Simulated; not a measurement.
GaSb: symmetry broken, then relaxed

These are results of an electronic-structure code, DFT PBEsol, scalar-relativistic, plane waves, PAW, not measurements. Cutoff 420 eV, Γ-centred 10×10×10 k-points, Gaussian smearing of 0.15 eV. No spin polarisation. Energies are free energies at this smearing, counted from the undisturbed cell; pressure is positive in compression.

Zero of the scan (relaxed at this level):

```
Ga Sb
1.0
     0.00000    3.05561    3.05561
     3.05561    0.00000    3.05561
     3.05561    3.05561    0.00000
Ga Sb
1 1
Direct
  0.00000 0.00000 0.00000
  0.75000 0.75000 0.75000
```

The atoms are displaced (Å, in the unstrained cell):

| atom | ux | uy | uz |
| --- | --- | --- | --- |
| Ga1 | 0.231 | 0.317 | -0.014 |
| Sb2 | -0.231 | -0.317 | 0.014 |

The cell is strained by (0.0453, -0.0135, -0.0152, -0.0495, -0.1351, -0.0354) (xx, yy, zz, yz, xz, xy; engineering shear). Cell and atoms are then relaxed.

Problem. Does the relaxation return to the undisturbed structure?

Solution. Yes (up to a choice of domain or origin): same space group and volume, and an energy 0.0 meV/atom from it. The disturbance itself cost 929.9 meV/atom. The final space group reads F-43m (tolerance 0.05 Å) and the volume changes by -0.01 %.

Final structure:

```yaml
crystal:
  lattice:
    - [-0.00090, 3.05499, 3.05454]
    - [3.05545, -0.00063, 3.05432]
    - [3.05587, 3.05515, -0.00100]
  atoms:
    - { symbol: Ga, position: [0.00003, 0.00000, 0.00004] }
    - { symbol: Sb, position: [0.74997, 0.75000, 0.74996] }
```

The relaxation, step by step (energy from the first step; small jumps at an unchanged geometry come where the plane waves are selected anew for the new cell):

| step | ΔE (meV/atom) | largest force component (eV/Å) | pressure (GPa) |
| --- | --- | --- | --- |
| 1 | 0.0 | 4.866 | 7.22 |
| 2 | -729.0 | 1.157 | 1.40 |
| 3 | -903.5 | 0.292 | 1.81 |
| 4 | -927.8 | 0.005 | 0.70 |
| 5 | -929.8 | 0.002 | 0.15 |
| 6 | -929.8 | 0.000 | 0.01 |
| 7 | -929.9 | 0.000 | 0.01 |

Wall time of the runs with 2 atoms in the input, where recorded: PBEsol single point (2 runs), 3.9 to 43 s each; PBEsol cell relaxation, 4.5 min. They ran on one thread of AMD EPYC 7R43 (Zen 3). Launch command: `dft run input.yaml --threads 1 --pin off --max-ram 2560MiB --backend cpu --events-out ev --progress --plain --runs-dir out`. Each time covers all that its run computed. The hosts were shared with other jobs. The program was a development build.
